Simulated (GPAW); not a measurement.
Runs of GPAW 26.7.0 on SnS2 (Berndtite-2T). It takes space group P-3m1 (No. 164, trigonal). The conventional cell has a = 3.639 Å, b = 3.639 Å, c = 5.868 Å, α = 90.00°, β = 90.00°, γ = 120.00°. Around Sn (site symmetry -3m) lie 6 S at 2.56 Å. Around S (site symmetry 3m) lie 3 Sn at 2.56 Å. 

| task | level | potentials or basis | cell | k mesh | cutoff (eV) | smearing | maxiter | response ecut | frequency | extrapolate | qp bands | mesh quality | gap on the mesh (eV) | pressure (GPa) | largest force (eV/Å) |
| --- | --- | --- | --- | --- | --- | --- | --- | --- | --- | --- | --- | --- | --- | --- | --- |
| single point | PBEsol | PAW data sets generated in the run's folder for this functional, pw | as given | 8 × 8 × 5 | 600 | fermi-dirac 0.05 eV | 150 | - | - | - | - | not flagged | 1.38 | (b) | 0.07 |
| single point | B3LYP | GPAW PAW data sets (gpaw-data 1.2.1), pw | as given | 4 × 4 × 2 | 450 | fermi-dirac 0.05 eV | 60 | - | - | - | - | coarse | 2.75 | - | - |
| single point | LDA | the program's PAW data sets (release 1.2.1) made for this functional, pw | as given | 7 × 7 × 4 | 450 | fermi-dirac 0.05 eV | 120 | - | - | - | - | not flagged | 1.28 | (a) | 0.03 |
| relaxation of cell and atoms | OLYP+D3(BJ) | PAW data sets generated in the run's folder for this functional, pw | relaxed | 6 × 6 × 3 | 600 | fermi-dirac 0.05 eV | 150 | - | - | - | - | not flagged | 1.37 | 0.0 | - |

Alike in all rows: no spin polarisation.

Q: Estimate the missing entries.

A: (a) -1.8; (b) 0.9.

Caveats: some runs use coarse meshes; spin-orbit coupling is left out, which moves the levels of the heavy elements; an odd mesh through Γ misses points on the zone boundary, where band edges often lie (some runs); this functional lacks dispersion, which binds the layers, so the pressure and a relaxed spacing across them are unreliable (some runs); exact exchange converges slowly with the k mesh, and this mesh is small (some runs); the PAW data sets were made with another functional, which shifts forces and pressure a little (some runs); the cutoff is short for stress and forces, so pressures can be off by a GPa or more (some runs); the real-space grid changes only in steps as the cell moves (some runs).

A k mesh can miss the band edges, and the runs leave out spin-orbit coupling on Sn.

Runs at the PBE level aren't shown here.

Wall times with 3 atoms in the input: LDA single point, 8.8 s; PBEsol single point, 27 s; OLYP+D3(BJ) cell relaxation, 64 s; B3LYP single point, 22 min. They ran on one thread of AMD EPYC 9R14 (Zen 4) or Intel Xeon 6975P-C (Granite Rapids). This isn't a like-for-like benchmark. The hosts were shared with other jobs, which can slow a run.
